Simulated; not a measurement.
## Hf$_{2}$Si: do energies and stresses tell the same story?

These are results of DFT PBE, scalar-relativistic, plane waves, PAW, not measurements.

Plane waves to 420 eV, a k mesh through Γ of 10×10×10 on the computed 6-atom cell and Gaussian smearing (0.10 eV); no spin polarisation.

Relaxed cell: I4/mcm, a = 6.584 Å, b = 6.584 Å, c = 5.193 Å, α = 90.00°, β = 90.00°, γ = 90.00°, 6 atoms in the primitive cell. Whether it is the stable form of this composition wasn't checked.

Energies at zero smearing and pressures from the stress tensor, at volumes with shape and atoms relaxed:
| V (Å³/atom) | E − E(first) (meV/atom) | P (GPa) |
| --- | --- | --- |
| 17.070 | 0.00 | 15.80 |
| 17.633 | -44.65 | 9.76 |
| 18.196 | -69.49 | 4.52 |
| 18.758 | -77.21 | 0.00 |
| 19.321 | -70.12 | -3.91 |
| 19.884 | -50.25 | -7.29 |

Task: Check P = −dE/dV between neighbouring volumes, and get the bulk modulus from the pressures alone.

Result: With 1 eV/Å³ = 160.2 GPa:
| middle V (Å³/atom) | −ΔE/ΔV (GPa) | mean P (GPa) |
| --- | --- | --- |
| 17.352 | 12.711 | 12.780 |
| 17.914 | 7.074 | 7.139 |
| 18.477 | 2.197 | 2.261 |
| 19.040 | -2.018 | -1.957 |
| 19.603 | -5.656 | -5.600 |

The two differ by 0.07 GPa at most. The mean of two end pressures misses the average over a step by about ΔV² P″/12, up to 0.07 GPa here; with that taken off 0.01 GPa remains. Around V = 18.758 Å³/atom, the two neighbours give B = −V ΔP/ΔV = 18.758 × 8.44 / 1.126 = 140.6 GPa, against B0 = 140.2 GPa from the Birch–Murnaghan fit of the energies.

Spin–orbit coupling is left out, which can shift energies with elements as heavy as these.

Energies and stresses tell the same story. The mean pressure lies above the energy slope in every interval, and the gap narrows steadily on expansion. This is what a convex P(V) curve gives: the solid stiffens under compression as overlap repulsion and electronic kinetic energy rise, so a straight line between two end pressures overestimates the average. The small remainder suggests that Pulay stress from the finite basis is minor, as is any mismatch between the zero-smearing energies and the stresses. Relaxing shape and atoms doesn't spoil the comparison, because the energy is stationary in those coordinates and their first-order contribution vanishes.

The bulk modulus of about 140.6 GPa exceeds that of either elemental hafnium or diamond-structure silicon. Hf d–Si p bonding alongside the metallic Hf–Hf bonding is a probable reason, though an equation of state can't separate the two. The agreement establishes numerical consistency, not the accuracy of the functional, since an error in exchange and correlation would enter energy and stress alike.

Wall-clock times with 6 atoms in the input, where recorded: PBE cell relaxation, 2 min on 2 threads of Arm Neoverse V2; PBE single point, 2.6 min on one thread of AMD EPYC 7R13 (Zen 3); PBE fixed-volume relaxation (5 runs), 82 s to 3.6 min each on one thread (processor not recorded). Launch command of the longest: `dft run input.yaml --threads 1 --pin off --max-ram 2560MiB --backend cpu --events-out ev --progress --plain --runs-dir out`. This isn't a like-for-like benchmark. Some hosts were shared with other jobs. The program was a development build.
